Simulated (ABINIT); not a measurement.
Fe, 2 atoms in the cell. The typed cell holds 2 atoms: a = 2.415 Å, b = 2.647 Å, c = 4.273 Å, α = 89.96°, β = 89.90°, γ = 63.01°. This isn't the form of Fe at room conditions, which is bcc.

- Program: ABINIT 10.8.3 (patched build)
- Task: single point
- Functional: PBEsol
- Potentials or basis: JTH PAW PBE v2.0
- Cutoff: 707 eV
- k mesh: 12 × 11 × 6
- Occupations: fermi-dirac, width 0.05 eV
- Spin: collinear spin, ferromagnetic start
- Starting moments: [5.0, 5.0] μB
- Fine-grid cutoff: 1306.15 eV

Potentials or basis: JTH PAW PBE v2.0.

The run is started by

```bash
$ abinit run.abi > log 2>&1
```

Hardware: 1 thread of Arm Neoverse V2, on a shared host.

Q: Estimate the wall time of this run.

A: Wall time 13 min on 1 thread of Arm Neoverse V2 (shared host), peak memory 0.5 GiB. Counts: scf iterations 20, mpi ranks 1, k points 398, bands 22, plane waves 1054.
